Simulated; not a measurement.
# ZrSeS: squeezing one contact

How do energy and force answer when the Zr1–S3 bond of ZrSeS is squeezed or stretched? Methods of the runs shown: PAW. Its runs: shortest bond scaled by 1 (PAW); shortest bond scaled by 1.1 (PAW); shortest bond scaled by 0.82 (PAW); shortest bond scaled by 0.76 (PAW); shortest bond scaled by 0.58 (PAW and PAW (partial_waves polarizable)).

Method: DFT, PBE, PAW with the program's default frozen-core files, scalar-relativistic.

1 further run of the same task is left out (it didn't finish).

## 1. Starting point

The structure is trigonal, space group P3m1 (No. 156). Conventional cell: a = 3.750 Å, b = 3.750 Å, c = 6.235 Å, α = 90.00°, β = 90.00°, γ = 120.00°. Around Zr (site symmetry 3m) lie 3 S at 2.57 Å and 3 Se at 2.70 Å. Around Se (site symmetry 3m) lie 3 Zr at 2.70 Å. S (site symmetry 3m) has 3 Zr at 2.57 Å as nearest neighbours.

As a file:

```
Zr Se S
1.0
     3.75002    0.00000    0.00000
    -1.87501    3.24762    0.00000
     0.00000    0.00000    6.23482
Zr Se S
1 1 1
Direct
  0.00000 0.00000 0.01251
  0.66667 0.33333 0.75338
  0.33333 0.66667 0.23411
```

Atoms are numbered in the order of the input: Zr1, Se2, S3.

## 2. Shortest bond scaled by 1, PAW

input.yaml reads:

```yaml
crystal:
  lattice:
    - [3.7500238339, 0.0, 0.0]
    - [-1.8750119169, 3.2476159049, 0.0]
    - [0.0, 0.0, 6.2348208942]
  atoms:
    - { symbol: Zr, position: [0.0, 0.0, 0.01250955] }
    - { symbol: Se, position: [0.6666666667, 0.3333333333, 0.75337843] }
    - { symbol: S, position: [0.3333333333, 0.6666666667, 0.23411203] }
kpoints:
  mp_grid: { grid: [7, 7, 4] }
scf:
  occupations: { method: fermi_dirac, width: 0.03 }
hamiltonian:
  xc: pbe
  pseudopotentials: { kind: paw }
output:
  forces: true
  stress: true
  eigenvalues: true
  efg: { contact_densities: true }
  populations: true
  write_density: true
  write_potential: true
  elf: true
  volumetric_format: npy
```

Command:

```
$ dft run input.yaml --threads 1 --pin off --max-ram 3072MiB --backend cpu --events-out ev --progress --plain --runs-dir out
```

Log, shortened:

```text
Zr: output.efg is read without spin–orbit coupling, which moves field gradients at and beside such atoms by some per cent and up to a factor of two; PAW files take it under magnetization.noncollinear and magnetization.spin_orbit
[...]
Pseudopotentials: kind: paw
Pseudopotential: Zr, paw, valence charge 12, recommended cutoff 420 eV (normal)
Pseudopotential: Se, paw, valence charge 16, recommended cutoff 420 eV (normal)
Pseudopotential: S, paw, valence charge 6, recommended cutoff 420 eV (normal)
Functional definition: PBE
[...]
Crystal: 3 atoms, lattice volume = 75.932 Å³
Basis set: ecut = 420 eV, 1521 PW (Γ), exchange–correlation on 54×54×90 points (8 copies of the dense FFT grid, shifted against one another)
Bands: 21, of which v1, the nominal top of the filled ones, is band 17 counted from 1 (16 counted from 0)
Symmetry: 6 space group operations
Space group: P3m1 (ITA 156), of the structure as read, at distance tolerance 4.2e-5 Å
k-points: 28 of 196 (time reversal used)
[...]
SCF iter   1: F=—  HF=-10559.350104 eV  |F-HF|=—  |Δ(HF+E_count)|=         —  Δρ=1.37e-3  dr2=2.07e-3  ethr=1.77e-3  ⟨swp⟩=6.0  Hψ=2646  notcnv=0
[...]
SCF iter   7: F=-10559.349680 eV  HF=-10559.349680 eV  |F-HF|=1.15e-8  |Δ(HF+E_count)|=   8.10e-8  Δρ=3.35e-6  dr2=1.33e-8  ethr=2.94e-10  ⟨swp⟩=8.2  Hψ=3428  notcnv=0
[...]
SCF converged after 7 iterations
Free energy (F): -10559.349680 eV
[...]
E sigma→0 (E₀):  -10559.349680 eV
Entropy (-TS):   -0.000000 eV (-0.000 meV/atom)
Fermi energy:    7.730997 eV
[...]
--- Forces (eV/Å), atoms counted from 1 ---
  atom   1  Zr     0.00000000    -0.00000000     0.10438604
  atom   2  Se    -0.00000000     0.00000000    -0.12529816
  atom   3  S      0.00000000    -0.00000000     0.02089377
[...]
--- Stress (GPa, compression-positive) ---
        0.178844      -0.000000      -0.000000
       -0.000000       0.178844       0.000000
       -0.000000       0.000000       1.228447
  P = ⅓ Tr σ = 0.5287 GPa (5.287 kbar)
--- PAW observables at the nuclei: V_zz in 10²¹ V/m², potentials from the cell's mean, atoms counted from 1 ---
  atom   1  Zr V_zz =    -1.053821   η = 0.0000   by run symmetry: allowed
            electrostatic potential = -5920.114213 V   contact ρ = 490521.592747 e/Å³
  atom   2  Se V_zz =    -2.046853   η = 0.0000   by run symmetry: allowed
            electrostatic potential = -4710.195518 V   contact ρ = 262881.390612 e/Å³
  atom   3  S  V_zz =    +0.394895   η = 0.0000   by run symmetry: allowed
            electrostatic potential = -1634.012741 V   contact ρ = 19767.893946 e/Å³
--- Band table (eV; the first three rows and the last of 28) ---
  k-point 0: bands = ["-41.9145", "-39.1630", "-39.1630", "-39.1561", "-39.1561", "-39.1520", "-19.9621", "-19.8394", "-19.8394", "-5.5154", "-4.2718", "2.9623", "4.4958", "4.4958", "7.1712", "7.3822", "7.3822", "8.6469", "8.6469", "9.3494", "12.0005"]
[...]
--- Löwdin populations: 3 sites ---
  site symbol       q [e]
     0     Zr     11.2137
     1     Se     16.3005
     2      S      6.3563
  spilling = 0.003806 (of n_electrons = 34.000000)
```

It took 9.7 s on 1 thread of Arm Neoverse V1, shared host; peak memory 0.44 GiB.

Result: pressure 0.53 GPa; gap on the k mesh 0.73 eV; largest force 0.125 eV/Å; Vzz Zr1 -1.05 (η = 0.00), Se2 -2.05 (η = 0.00), S3 0.39 (η = 0.00) (10²¹ V/m²).

Density in a lattice plane of the grid's cell (edges 3.75 and 6.23 Å, at 0.000 of the third edge), which holds Zr.

Ten even steps from ' ' (0.01 e/Å³) to '@' (3.94 e/Å³):
```
@@@@**::              ::**@@
++==::..              ..::==
....                      ..
                            
              ..            
                            
                            
                            
                            
                            
                            
                            
                            
                            
                            
                            
::::..                  ..::
%%##==..              ..==##
@@@@##--              --##@@
##@@%%--..          ..--%%@@
```
Columns run along the first of these edges and rows up along the second, over one cell in 14 and 20 even steps from the bottom left corner. Atoms in the plane (fractional): Zr at (0.00, 0.01).

ELF in the same plane.

Ten even steps from ' ' (0.00) to '@' (0.80):
```
##@@@@**::::--==--::::**@@@@
@@%%**--::==**##**==::--**%%
--::..::==##%%%%%%##==::..::
    ..==##%%@@@@@@%%##==..  
  ..::++%%@@@@@@@@@@%%++::..
  ..::==##%%@@@@@@%%##==::..
    ..--**##%%%%%%##**--..  
      ..--++**##**++--..    
        ....::::::....      
                            
                            
      ..::--======--::..    
    ..::++##%%%%%%##++::..  
    ..==##%%@@@@@@%%##==..  
    ..==##@@@@@@@@@@##==..  
......::**%%@@@@@@%%**::....
##**--::--**%%%%%%**--::--**
@@@@@@==::--******--::==@@@@
--##@@##::..------..::##@@##
  ==@@%%::..::::::..::%%@@==
```
Columns run along the first of these edges and rows up along the second, over one cell in 14 and 20 even steps from the bottom left corner. Atoms in the plane (fractional): Zr at (0.00, 0.01).

Both are smooth fields of the valence electrons: close to the nuclei they are not physical.

Maxima of ELF outside the ion cores: 0.91 beside S, off the lines to its neighbours, 0.9 Å from S; 0.86 beside Se, off the lines to its neighbours, 1.0 Å from Se.

## 3. Shortest bond scaled by 1.1, PAW

input.yaml reads:

```yaml
crystal:
  lattice:
    - [3.7500238339, 0.0, 0.0]
    - [-1.8750119169, 3.2476159049, 0.0]
    - [0.0, 0.0, 6.2348208942]
  atoms:
    - { symbol: Zr, position: [0.0333333333, 0.0166666667, 0.001429426] }
    - { symbol: Se, position: [0.6666666667, 0.3333333333, 0.75337843] }
    - { symbol: S, position: [0.3, 0.65, 0.245192154] }
kpoints:
  mp_grid: { grid: [7, 7, 4] }
scf:
  occupations: { method: fermi_dirac, width: 0.03 }
hamiltonian:
  xc: pbe
  pseudopotentials: { kind: paw }
output:
  forces: true
  stress: true
  eigenvalues: true
  efg: { contact_densities: true }
  populations: true
```

Command:

```
$ dft run input.yaml --threads 1 --pin off --max-ram 3072MiB --backend cpu --events-out ev --progress --plain --runs-dir out
```

Log, shortened:

```text
Zr: output.efg is read without spin–orbit coupling, which moves field gradients at and beside such atoms by some per cent and up to a factor of two; PAW files take it under magnetization.noncollinear and magnetization.spin_orbit
[...]
[... 5 set-up lines as earlier in the session ...]
[...]
Crystal: 3 atoms, lattice volume = 75.932 Å³
Basis set: ecut = 420 eV, 1521 PW (Γ), exchange–correlation on 54×54×90 points (8 copies of the dense FFT grid, shifted against one another)
Bands: 21, of which v1, the nominal top of the filled ones, is band 17 counted from 1 (16 counted from 0)
Symmetry: 2 space group operations
[...]
       -0.058723       0.383297       0.401021
        0.383297      -0.501316       0.231530
        0.401021       0.231530       0.231604
  P = ⅓ Tr σ = -0.1095 GPa (-1.095 kbar)
--- PAW observables at the nuclei: V_zz in 10²¹ V/m², potentials from the cell's mean, atoms counted from 1 ---
  atom   1  Zr V_zz =    +3.081121   η = 0.4831   by run symmetry: allowed
            electrostatic potential = -5920.107320 V   contact ρ = 490522.016556 e/Å³
  atom   2  Se V_zz =    -3.519600   η = 0.8848   by run symmetry: allowed
            electrostatic potential = -4710.029074 V   contact ρ = 262880.606265 e/Å³
  atom   3  S  V_zz =    +2.765096   η = 0.2885   by run symmetry: allowed
            electrostatic potential = -1634.107538 V   contact ρ = 19768.865716 e/Å³
--- Band table (eV; the first three rows and the last of 60) ---
[... band rows left out ...]
[...]
--- Löwdin populations: 3 sites ---
  site symbol       q [e]
     0     Zr     11.2201
     1     Se     16.2714
     2      S      6.3785
  spilling = 0.003822 (of n_electrons = 34.000000)
```

It took 15 s on 1 thread of Arm Neoverse V1, shared host; peak memory 0.48 GiB.

This run gives: pressure -0.11 GPa; gap on the k mesh 0.95 eV; largest force 1.315 eV/Å; Vzz Zr1 3.08 (η = 0.48), Se2 -3.52 (η = 0.88), S3 2.77 (η = 0.29) (10²¹ V/m²).

## 4. Shortest bond scaled by 0.82, PAW

input.yaml: that of step 3 with these lines changed.

```diff
@@ -6,5 +6,5 @@
   atoms:
-    - { symbol: Zr, position: [0.0333333333, 0.0166666667, 0.001429426] }
+    - { symbol: Zr, position: [-0.06, -0.03, 0.0324537732] }
     - { symbol: Se, position: [0.6666666667, 0.3333333333, 0.75337843] }
-    - { symbol: S, position: [0.3, 0.65, 0.245192154] }
+    - { symbol: S, position: [0.3933333333, 0.6966666667, 0.2141678068] }
 kpoints:
```

Command:

```
$ dft run input.yaml --threads 1 --pin off --max-ram 3072MiB --backend cpu --events-out ev --progress --plain --runs-dir out
```

Log, shortened:

```text
Zr: output.efg is read without spin–orbit coupling, which moves field gradients at and beside such atoms by some per cent and up to a factor of two; PAW files take it under magnetization.noncollinear and magnetization.spin_orbit
[...]
[... 5 set-up lines as earlier in the session ...]
[...]
Crystal: 3 atoms, lattice volume = 75.932 Å³
Basis set: ecut = 420 eV, 1521 PW (Γ), exchange–correlation on 54×54×90 points (8 copies of the dense FFT grid, shifted against one another)
Bands: 21, of which v1, the nominal top of the filled ones, is band 17 counted from 1 (16 counted from 0)
[... 1 set-up line as earlier in the session ...]
[...]
       15.432994       8.733709     -12.619920
        8.733709       5.348176      -7.286114
      -12.619919      -7.286114       8.817961
  P = ⅓ Tr σ = 9.8664 GPa (98.664 kbar)
--- PAW observables at the nuclei: V_zz in 10²¹ V/m², potentials from the cell's mean, atoms counted from 1 ---
  atom   1  Zr V_zz =   -13.400766   η = 0.0498   by run symmetry: allowed
            electrostatic potential = -5920.756077 V   contact ρ = 490524.543923 e/Å³
  atom   2  Se V_zz =    -6.586534   η = 0.4909   by run symmetry: allowed
            electrostatic potential = -4710.382127 V   contact ρ = 262883.698730 e/Å³
  atom   3  S  V_zz =    -8.584260   η = 0.0865   by run symmetry: allowed
            electrostatic potential = -1634.027093 V   contact ρ = 19767.237827 e/Å³
--- Band table (eV; the first three rows and the last of 60) ---
[... band rows left out ...]
[...]
--- Löwdin populations: 3 sites ---
  site symbol       q [e]
     0     Zr     11.3507
     1     Se     16.3191
     2      S      6.2003
  spilling = 0.003819 (of n_electrons = 34.000000)
```

Wall time 15 s (1 thread of Arm Neoverse V1, shared host); peak memory 0.48 GiB.

Read from it: pressure 9.87 GPa; gap on the k mesh 0.32 eV; largest force 7.237 eV/Å; Vzz Zr1 -13.40 (η = 0.05), Se2 -6.59 (η = 0.49), S3 -8.58 (η = 0.09) (10²¹ V/m²).

## 5. Shortest bond scaled by 0.76, PAW

input.yaml: that of step 4 with these lines changed.

```diff
@@ -6,5 +6,5 @@
   atoms:
-    - { symbol: Zr, position: [-0.06, -0.03, 0.0324537732] }
+    - { symbol: Zr, position: [-0.08, -0.04, 0.0391018476] }
     - { symbol: Se, position: [0.6666666667, 0.3333333333, 0.75337843] }
-    - { symbol: S, position: [0.3933333333, 0.6966666667, 0.2141678068] }
+    - { symbol: S, position: [0.4133333333, 0.7066666667, 0.2075197324] }
 kpoints:
@@ -22 +22,5 @@
   populations: true
+  write_density: true
+  write_potential: true
+  elf: true
+  volumetric_format: npy
```

Command:

```
$ dft run input.yaml --threads 1 --pin off --max-ram 3072MiB --backend cpu --events-out ev --progress --plain --runs-dir out
```

Log, shortened:

```text
Zr: output.efg is read without spin–orbit coupling, which moves field gradients at and beside such atoms by some per cent and up to a factor of two; PAW files take it under magnetization.noncollinear and magnetization.spin_orbit
[...]
[... 5 set-up lines as earlier in the session ...]
[...]
Crystal: 3 atoms, lattice volume = 75.932 Å³
Basis set: ecut = 420 eV, 1521 PW (Γ), exchange–correlation on 54×54×90 points (8 copies of the dense FFT grid, shifted against one another)
Bands: 21, of which v1, the nominal top of the filled ones, is band 17 counted from 1 (16 counted from 0)
[... 1 set-up line as earlier in the session ...]
[...]
       29.527534      16.774401     -22.690587
       16.774401      10.158125     -13.100417
      -22.690588     -13.100417      15.021744
  P = ⅓ Tr σ = 18.2358 GPa (182.358 kbar)
--- PAW observables at the nuclei: V_zz in 10²¹ V/m², potentials from the cell's mean, atoms counted from 1 ---
  atom   1  Zr V_zz =   -16.862140   η = 0.0375   by run symmetry: allowed
            electrostatic potential = -5921.217224 V   contact ρ = 490525.916914 e/Å³
  atom   2  Se V_zz =    -9.898981   η = 0.4745   by run symmetry: allowed
            electrostatic potential = -4710.432493 V   contact ρ = 262884.397230 e/Å³
  atom   3  S  V_zz =   -10.690263   η = 0.0942   by run symmetry: allowed
            electrostatic potential = -1634.132014 V   contact ρ = 19767.974463 e/Å³
--- Band table (eV; the first three rows and the last of 60) ---
[... band rows left out ...]
[...]
--- Löwdin populations: 3 sites ---
  site symbol       q [e]
     0     Zr     11.4543
     1     Se     16.3254
     2      S      6.0822
  spilling = 0.004064 (of n_electrons = 34.000000)
```

Run time: 19 s. Hardware: 1 thread of Arm Neoverse V1, shared host; peak memory 0.48 GiB.

Read from it: pressure 18.24 GPa; gap on the k mesh 0.14 eV; largest force 14.051 eV/Å; Vzz Zr1 -16.86 (η = 0.04), Se2 -9.90 (η = 0.47), S3 -10.69 (η = 0.09) (10²¹ V/m²).

The fields are shown in the conventional cell of this run's space group, carried over from its grid by interpolation.

Density in a lattice plane of the grid's cell (edges 6.50 and 6.23 Å, at 0.500 of the third edge), which holds Zr and Se and S.

Ten even steps from ' ' (0.01 e/Å³) to '@' (39.49 e/Å³):
```
                            ..                  
                          ..                    
                                                
                                                
                                                
                                                
                                                
                                                
                                                
                                                
                                                
                                                
                                                
      ::==::                                    
    ..++@@++..                                  
      --++--                                    
                                                
                                                
                                                
                        ..  ..                  
```
Columns run along the first of these edges and rows up along the second, over one cell in 24 and 20 even steps from the bottom left corner. Atoms in the plane (fractional): Zr at (0.54, 0.96), Se at (0.17, 0.25), S at (0.79, 0.79).

ELF in the same plane.

Ten even steps from '0' (0.01) to '9' (0.90):
```
222222100388415854788753
311111000168767757988886
521000000026886468634898
730000000001332488201799
730000000000003798414999
620000000000014899889998
310000000000014799999997
000000000000002467888863
000110000000000013444310
024665320000000000000000
478998864100000000000001
799999987310000000000014
899988998520000000000016
898645898631000000000026
886212798731001111000026
787424798631000111000026
787767887411110000000025
677777875224555200000013
467777642268888730122112
235554311389637851366421
```
Columns run along the first of these edges and rows up along the second, over one cell in 24 and 20 even steps from the bottom left corner. Atoms in the plane (fractional): Zr at (0.54, 0.96), Se at (0.17, 0.25), S at (0.79, 0.79).

Both are smooth fields of the valence electrons: close to the nuclei they are not physical.

The highest ELF values outside the cores: 0.91 beside S, off the lines to its neighbours, 0.9 Å from S; 0.86 beside Se, off the lines to its neighbours, 0.9 Å from Se.

## 6. Shortest bond scaled by 0.58, PAW

input.yaml reads:

```yaml
crystal:
  lattice:
    - [3.7500238339, 0.0, 0.0]
    - [-1.8750119169, 3.2476159049, 0.0]
    - [0.0, 0.0, 6.2348208942]
  atoms:
    - { symbol: Zr, position: [-0.14, -0.07, 0.0590460708] }
    - { symbol: Se, position: [0.6666666667, 0.3333333333, 0.75337843] }
    - { symbol: S, position: [0.4733333333, 0.7366666667, 0.1875755092] }
kpoints:
  mp_grid: { grid: [7, 7, 4] }
scf:
  occupations: { method: fermi_dirac, width: 0.03 }
hamiltonian:
  xc: pbe
  pseudopotentials: { kind: paw }
output:
  forces: true
  stress: true
  eigenvalues: true
  efg: { contact_densities: true }
  populations: true
```

Command:

```
$ dft run input.yaml --threads 1 --pin off --max-ram 3072MiB --backend cpu --events-out ev --progress --plain --runs-dir out
```

Log, shortened:

```text
Zr: output.efg is read without spin–orbit coupling, which moves field gradients at and beside such atoms by some per cent and up to a factor of two; PAW files take it under magnetization.noncollinear and magnetization.spin_orbit
[...]
[... 5 set-up lines as earlier in the session ...]
[...]
Crystal: 3 atoms, lattice volume = 75.932 Å³
Basis set: ecut = 420 eV, 1521 PW (Γ), exchange–correlation on 54×54×90 points (8 copies of the dense FFT grid, shifted against one another)
Bands: 21, of which v1, the nominal top of the filled ones, is band 17 counted from 1 (16 counted from 0)
[... 1 set-up line as earlier in the session ...]
[...]
      128.951725      75.036227     -93.494807
       75.036227      42.307353     -53.979252
      -93.494801     -53.979248      62.682835
  P = ⅓ Tr σ = 77.9806 GPa (779.806 kbar)
--- PAW observables at the nuclei: V_zz in 10²¹ V/m², potentials from the cell's mean, atoms counted from 1 ---
  atom   1  Zr V_zz =    +5.797408   η = 0.1490   by run symmetry: allowed
            electrostatic potential = -5923.488060 V   contact ρ = 490512.457901 e/Å³
  atom   2  Se V_zz =    +6.456078   η = 0.5364   by run symmetry: allowed
            electrostatic potential = -4710.197266 V   contact ρ = 262888.712415 e/Å³
  atom   3  S  V_zz =    -2.086074   η = 0.3189   by run symmetry: allowed
            electrostatic potential = -1634.177023 V   contact ρ = 19777.975326 e/Å³
--- Band table (eV; the first three rows and the last of 60) ---
[... band rows left out ...]
[...]
--- Löwdin populations: 3 sites ---
  site symbol       q [e]
     0     Zr     12.1333
     1     Se     16.2844
     2      S      5.2978
  spilling = 0.008365 (of n_electrons = 34.000000)
```

Wall time 19 s (1 thread of Arm Neoverse V1, shared host); peak memory 0.47 GiB.

This run gives: pressure 77.98 GPa; no gap; largest force 76.061 eV/Å; Vzz Zr1 5.80 (η = 0.15), Se2 6.46 (η = 0.54), S3 -2.09 (η = 0.32) (10²¹ V/m²).

(Continued in part 2 of 2.)
